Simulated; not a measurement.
# ZrS: equation of state

Aim: scale the cell of ZrS up and down at fixed shape and fractional positions, and get the equilibrium volume and bulk modulus with LAPW, PAW and all-electron datasets made for the crystal.

Program: an electronic-structure code. Level of theory: DFT PBE, scalar-relativistic. These are calculated values, not measurements.

**1. The system as given**

Symmetry: Fm-3m, No. 225, cubic system. The conventional cell has a = 5.247 Å, b = 5.247 Å, c = 5.247 Å, α = 90.00°, β = 90.00°, γ = 90.00°. Zr (site symmetry m-3m) is surrounded by 6 S at 2.62 Å. S (site symmetry m-3m) is surrounded by 6 Zr at 2.62 Å.

Coordinates:

```cif
data_structure
_symmetry_space_group_name_H-M 'Fm-3m'
_symmetry_Int_Tables_number 225
_cell_length_a 5.2470
_cell_length_b 5.2470
_cell_length_c 5.2470
_cell_angle_alpha 90.000
_cell_angle_beta 90.000
_cell_angle_gamma 90.000
_cell_volume 144.46
loop_
_atom_site_label
_atom_site_type_symbol
_atom_site_symmetry_multiplicity
_atom_site_Wyckoff_symbol
_atom_site_fract_x
_atom_site_fract_y
_atom_site_fract_z
_atom_site_occupancy
Zr1 Zr 4 a 0.00000 0.00000 0.00000 1
S1 S 4 b 0.50000 0.00000 0.00000 1
```

The file gives the conventional cell by its symmetry; the runs use the cell typed in the input.

Structure from a Materials Project entry, not relaxed further.

Atoms are numbered in the order of the input: Zr1, S2.

**2. Volume × 0.96, LAPW**

input.yaml

```yaml
crystal:
  lattice:
    - [0.0, 2.5880508427, 2.5880508427]
    - [2.5880508427, 0.0, 2.5880508427]
    - [2.5880508427, 2.5880508427, 0.0]
  atoms:
    - { symbol: Zr, position: [0.0, 0.0, 0.0] }
    - { symbol: S, position: [0.5, 0.5, 0.5] }
kpoints:
  mp_grid: { grid: [11, 11, 11] }
scf:
  occupations: { method: fermi_dirac, width: 0.05 }
hamiltonian:
  xc: pbe
  pseudopotentials: { kind: all_electron, lapw: { basis_error: 0.0005 } }
output:
  forces: true
  stress: true
  eigenvalues: true
```

Log, cut to the lines that bear on the results:

```text
LAPW: plane waves up to 7.854 Å⁻¹, error target 5.0e-4 eV per atom; small_component_spin mean_spin; S in spheres of 1.170 Å, 14 of its electrons in bands, Dirac shells []; Zr in spheres of 1.418 Å, 28 of its electrons in bands, Dirac shells []
[...]
Pseudopotentials: kind: all_electron
Pseudopotential: Zr, LAPW, valence charge 28, Koelling and Harmon's equation, gaussian nucleus
Pseudopotential: S, LAPW, valence charge 14, Koelling and Harmon's equation, gaussian nucleus
Functional definition: PBE
[...]
Crystal: 2 atoms, lattice volume = 34.670 Å³
Basis set: ecut = 234.99148299559033 eV, 283 PW (Γ), exchange–correlation at level 2
Bands: 26, of which v1, the nominal top of the filled ones, is band 21 counted from 1 (20 counted from 0)
Symmetry: 48 space group operations
Space group: Fm-3m (ITA 225), of the structure as read, at distance tolerance 3.3e-5 Å
k-points: 56 of 1331
[...]
SCF iter   1: F=—  HF=-108792.699590 eV  |F-HF|=—  |Δ(HF+E_count)|=         —  Δρ=2.69e-2  dr2=4.38e-1  ethr=1.04e-3  ⟨swp⟩=2.1  Hψ=9289  notcnv=0
[...]
the basis was enlarged: its passes take 436.4 KiB over the memory plan, 1 of 1 planned eigensolver slots
[...]
SCF iter   8: F=-108792.552787 eV  HF=-108792.552787 eV  |F-HF|=2.82e-8  |Δ(HF+E_count)|=   5.11e-7  Δρ=1.53e-5  dr2=9.80e-8  ethr=2.39e-9  ⟨swp⟩=2.8  Hψ=4458  notcnv=0
[...]
SCF converged after 8 iterations
Free energy (F): -108792.552787 eV
[...]
E sigma→0 (E₀):  -108792.546016 eV
Entropy (-TS):   -0.013542 eV (-6.771 meV/atom)
Fermi energy:    17.007600 eV
[...]
--- Forces (eV/Å), atoms counted from 1 ---
  atom   1  Zr    -0.00000000     0.00000000     0.00000000
  atom   2  S      0.00000000    -0.00000000     0.00000000
[...]
--- Stress (GPa, compression-positive) ---
        4.422267       0.000000      -0.000000
        0.000000       4.422267       0.000000
       -0.000000       0.000000       4.422267
  P = ⅓ Tr σ = 4.4223 GPa (44.223 kbar)
--- Band table (eV; the first three rows and the last of 56) ---
[...]
```

Run time: 11 s. Hardware: 1 thread, shared host.

Result: pressure 4.42 GPa; no gap.

**3. Volume × 0.96, PAW**

input.yaml: that of step 2 with these lines changed.

```diff
@@ -14,3 +14,3 @@
   xc: pbe
-  pseudopotentials: { kind: all_electron, lapw: { basis_error: 0.0005 } }
+  pseudopotentials: { kind: paw }
 output:
@@ -19 +19,2 @@
   eigenvalues: true
+  efg: { contact_densities: true }
```

Log, cut to the lines that bear on the results:

```text
Zr: output.efg is read without spin–orbit coupling, which moves field gradients at and beside such atoms by some per cent and up to a factor of two; PAW files take it under magnetization.noncollinear and magnetization.spin_orbit
[...]
Pseudopotentials: kind: paw
Pseudopotential: Zr, paw, valence charge 12, recommended cutoff 420 eV (normal)
Pseudopotential: S, paw, valence charge 6, recommended cutoff 420 eV (normal)
[... 1 set-up line as earlier in the session ...]
[...]
Crystal: 2 atoms, lattice volume = 34.670 Å³
Basis set: ecut = 420 eV, 645 PW (Γ), exchange–correlation on 50×50×50 points (8 copies of the dense FFT grid, shifted against one another)
Bands: 13, of which v1, the nominal top of the filled ones, is band 9 counted from 1 (8 counted from 0)
[... 2 set-up lines as earlier in the session ...]
k-points: 56 of 1331
[...]
  atom   1  Zr    -0.00000000     0.00000000     0.00000000
  atom   2  S      0.00000000     0.00000000     0.00000000
[...]
--- Stress (GPa, compression-positive) ---
        4.378743       0.000000       0.000000
        0.000000       4.378743       0.000000
        0.000000      -0.000000       4.378743
  P = ⅓ Tr σ = 4.3787 GPa (43.787 kbar)
--- PAW observables at the nuclei: V_zz in 10²¹ V/m², potentials from the cell's mean, atoms counted from 1 ---
  atom   1  Zr V_zz =    -0.000000   η = 0.0000   by run symmetry: forbidden
            electrostatic potential = -5928.211155 V   contact ρ = 490505.155048 e/Å³
  atom   2  S  V_zz =    +0.000000   η = 0.0000   by run symmetry: forbidden
            electrostatic potential = -1639.941762 V   contact ρ = 19763.298481 e/Å³
--- Band table (eV; the first three rows and the last of 56) ---
  k-point 0: bands = ["-34.5897", "-12.5605", "-12.5605", "-12.5605", "-0.7436", "11.7568", "11.7568", "11.7568", "13.8763", "13.8763", "13.8763", "14.5895", "14.5895", "17.5355", "22.5247", "27.7821", "27.7821"]
[...]
```

Run time: 3.4 s. Hardware: 1 thread, shared host.

Result: pressure 4.38 GPa; no gap.

**4. Volume × 0.96, crystal datasets**

input.yaml: that of step 3 with these lines changed.

```diff
@@ -14,3 +14,3 @@
   xc: pbe
-  pseudopotentials: { kind: paw }
+  pseudopotentials: { kind: all_electron, datasets: crystal }
 output:
```

Log, cut to the lines that bear on the results:

```text
[...]
band count auto-derived: 15 (N_el = 18.0; filled up to band 9; 13 by the electrons, moments and atoms)
Zr: output.efg is read without spin–orbit coupling, which moves field gradients at and beside such atoms by some per cent and up to a factor of two; PAW files take it under magnetization.noncollinear and magnetization.spin_orbit
[...]
[... 1 set-up line as earlier in the session ...]
Pseudopotential: Zr, paw, valence charge 12, recommended cutoff 260 eV (normal), Koelling and Harmon's equation, gaussian nucleus
Pseudopotential: S, paw, valence charge 6, recommended cutoff 260 eV (normal), Koelling and Harmon's equation, gaussian nucleus
[... 1 set-up line as earlier in the session ...]
[...]
Crystal: 2 atoms, lattice volume = 34.670 Å³
Basis set: ecut = 260 eV, 331 PW (Γ), exchange–correlation on 40×40×40 points (8 copies of the dense FFT grid, shifted against one another)
[...]
--- Forces (eV/Å), atoms counted from 1 ---
  atom   1  Zr    -0.00000000     0.00000000    -0.00000000
  atom   2  S      0.00000000    -0.00000000    -0.00000000
[...]
--- Stress (GPa, compression-positive) ---
        4.421338       0.000000      -0.000000
        0.000000       4.421338      -0.000000
       -0.000000      -0.000000       4.421338
  P = ⅓ Tr σ = 4.4213 GPa (44.213 kbar)
--- PAW observables at the nuclei: V_zz in 10²¹ V/m², potentials from the cell's mean, atoms counted from 1 ---
  atom   1  Zr V_zz =    +0.000000   η = 0.0000   by run symmetry: forbidden
            electrostatic potential = -5928.211991 V   contact ρ = 490571.995648 e/Å³
  atom   2  S  V_zz =    +0.000000   η = 0.0000   by run symmetry: forbidden
            electrostatic potential = -1639.793402 V   contact ρ = 19781.391000 e/Å³
--- Band table (eV; the first three rows and the last of 56) ---
  k-point 0: bands = ["-32.9157", "-10.8870", "-10.8870", "-10.8870", "0.9307", "13.4302", "13.4302", "13.4302", "15.5512", "15.5512", "15.5512", "16.2647", "16.2647", "19.2080"]
[...]
```

Wall time 6.1 s (1 thread, shared host).

This run gives: pressure 4.42 GPa; no gap.

**5. Volume × 0.98, LAPW**

input.yaml

```yaml
crystal:
  lattice:
    - [0.0, 2.6059000332, 2.6059000332]
    - [2.6059000332, 0.0, 2.6059000332]
    - [2.6059000332, 2.6059000332, 0.0]
  atoms:
    - { symbol: Zr, position: [0.0, 0.0, 0.0] }
    - { symbol: S, position: [0.5, 0.5, 0.5] }
kpoints:
  mp_grid: { grid: [11, 11, 11] }
scf:
  occupations: { method: fermi_dirac, width: 0.05 }
hamiltonian:
  xc: pbe
  pseudopotentials: { kind: all_electron, lapw: { basis_error: 0.0005 } }
output:
  forces: true
  stress: true
  eigenvalues: true
```

Log, cut to the lines that bear on the results:

```text
LAPW: plane waves up to 7.801 Å⁻¹, error target 5.0e-4 eV per atom; small_component_spin mean_spin; S in spheres of 1.178 Å, 14 of its electrons in bands, Dirac shells []; Zr in spheres of 1.428 Å, 28 of its electrons in bands, Dirac shells []
[...]
[... 4 set-up lines as earlier in the session ...]
[...]
Crystal: 2 atoms, lattice volume = 35.392 Å³
Basis set: ecut = 231.8665717096329 eV, 283 PW (Γ), exchange–correlation at level 2
Bands: 26, of which v1, the nominal top of the filled ones, is band 21 counted from 1 (20 counted from 0)
[... 2 set-up lines as earlier in the session ...]
k-points: 56 of 1331
[...]
SCF iter   1: F=—  HF=-108792.714623 eV  |F-HF|=—  |Δ(HF+E_count)|=         —  Δρ=2.66e-2  dr2=4.44e-1  ethr=1.05e-3  ⟨swp⟩=2.1  Hψ=9290  notcnv=0
[...]
the basis was enlarged: its passes take 436.4 KiB over the memory plan, 1 of 1 planned eigensolver slots
[...]
SCF iter   9: F=-108792.565804 eV  HF=-108792.565804 eV  |F-HF|=1.51e-8  |Δ(HF+E_count)|=   2.72e-9  Δρ=5.78e-6  dr2=2.02e-8  ethr=2.66e-10  ⟨swp⟩=2.0  Hψ=4406  notcnv=0
[...]
SCF converged after 9 iterations
Free energy (F): -108792.565804 eV
[...]
E sigma→0 (E₀):  -108792.558865 eV
Entropy (-TS):   -0.013879 eV (-6.940 meV/atom)
Fermi energy:    16.631216 eV
[...]
--- Forces (eV/Å), atoms counted from 1 ---
  atom   1  Zr     0.00000000     0.00000000     0.00000000
  atom   2  S     -0.00000000     0.00000000    -0.00000000
[...]
--- Stress (GPa, compression-positive) ---
        1.408910       0.000000       0.000000
        0.000000       1.408910       0.000000
        0.000000       0.000000       1.408910
  P = ⅓ Tr σ = 1.4089 GPa (14.089 kbar)
--- Band table (eV; the first three rows and the last of 56) ---
[...]
```

Wall time 12 s (1 thread, shared host).

In short: pressure 1.41 GPa; no gap.

**6. Volume × 0.98, PAW**

input.yaml: that of step 5 with these lines changed.

```diff
@@ -14,3 +14,3 @@
   xc: pbe
-  pseudopotentials: { kind: all_electron, lapw: { basis_error: 0.0005 } }
+  pseudopotentials: { kind: paw }
 output:
@@ -19 +19,2 @@
   eigenvalues: true
+  efg: { contact_densities: true }
```

Log, cut to the lines that bear on the results:

```text
Zr: output.efg is read without spin–orbit coupling, which moves field gradients at and beside such atoms by some per cent and up to a factor of two; PAW files take it under magnetization.noncollinear and magnetization.spin_orbit
[...]
[... 4 set-up lines as earlier in the session ...]
[...]
Crystal: 2 atoms, lattice volume = 35.392 Å³
Basis set: ecut = 420 eV, 701 PW (Γ), exchange–correlation on 50×50×50 points (8 copies of the dense FFT grid, shifted against one another)
Bands: 13, of which v1, the nominal top of the filled ones, is band 9 counted from 1 (8 counted from 0)
[... 2 set-up lines as earlier in the session ...]
k-points: 56 of 1331
[...]
  atom   1  Zr    -0.00000000     0.00000000     0.00000000
  atom   2  S      0.00000000     0.00000000     0.00000000
[...]
--- Stress (GPa, compression-positive) ---
        1.368710       0.000000      -0.000000
       -0.000000       1.368710      -0.000000
        0.000000       0.000000       1.368710
  P = ⅓ Tr σ = 1.3687 GPa (13.687 kbar)
--- PAW observables at the nuclei: V_zz in 10²¹ V/m², potentials from the cell's mean, atoms counted from 1 ---
  atom   1  Zr V_zz =    -0.000000   η = 0.0000   by run symmetry: forbidden
            electrostatic potential = -5927.740680 V   contact ρ = 490504.702505 e/Å³
  atom   2  S  V_zz =    -0.000000   η = 0.0000   by run symmetry: forbidden
            electrostatic potential = -1639.540664 V   contact ρ = 19763.420543 e/Å³
--- Band table (eV; the first three rows and the last of 56) ---
  k-point 0: bands = ["-34.9813", "-12.9505", "-12.9505", "-12.9505", "-0.9920", "11.4161", "11.4161", "11.4161", "13.5787", "13.5787", "13.5787", "14.2708", "14.2708", "17.0132", "22.1755", "27.2503", "27.2503"]
[...]
```

Wall time 3.6 s (1 thread, shared host).

Read from it: pressure 1.37 GPa; no gap.

(Part 1 of 2 ends here.)
